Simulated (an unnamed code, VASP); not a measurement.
**One calculation of SnS2, two programs**

```
CELL_PARAMETERS angstrom
3.66860 0.00000 0.00000
-1.83430 3.17710 0.00000
0.00000 0.00000 11.65235
ATOMIC_POSITIONS crystal
Sn 0.33333 0.66667 0.62508
Sn 0.66667 0.33333 0.12508
S 0.66667 0.33333 0.75188
S 0.33333 0.66667 0.25188
S 0.00000 0.00000 0.99804
S 0.00000 0.00000 0.49804
```

Measurements of this composition are mostly on another form, of space group No. 164.

Alike in both runs: functional PBE; dispersion D3(BJ); k mesh 9 × 9 × 4; occupations gaussian, width 0.02 eV; no spin polarisation.

The unnamed code relaxed the structure, and its values are those at the end. VASP's run is a single point on that final structure, the one shown.

```csv
,VASP,unnamed code
version,VASP 6.6.1,unnamed code
potentials or method,"VASP PAW PBE potentials, release 64 (Sn_d, S)","scalar-relativistic, plane waves, PAW"
plane-wave cutoff (eV),520,420
valence electrons in the cell,52,52
```

```tsv
	VASP	unnamed code	unnamed code less VASP
gap on the k mesh at the Fermi level (eV)	1.16	1.14	-0.012
least direct gap on the mesh (eV)	1.48	1.49	+0.002
pressure (GPa)	-0.1	0.0	+0.11
rms of the force components (eV/Å)	0.003	0.000	-0.0030
```

The functional is the same, so the differences come from potentials, cutoffs and numerics.

Caveats: spin-orbit coupling is left out, which moves the levels of the heavy elements; an odd mesh through Γ misses points on the zone boundary, where band edges often lie.

Time and hardware:

|  | unnamed code | VASP |
| --- | --- | --- |
| wall time | 67 s | not given |
| run on | 1 thread | 1 core |
| processor | Intel Xeon Platinum 8488C (Sapphire Rapids) | AMD EPYC 9R45 (Zen 5) |
| launch command | `dft run input.yaml --threads 1 --pin off --max-ram 3072MiB --backend cpu --events-out ev --progress --plain --runs-dir out` | `mpirun -np 1 vasp_std > vasp.out` |

Each time is that of a single run on a shared host, so it is rough. The unnamed code's time covers its whole relaxation, of 7 steps. The unnamed code was a development build.
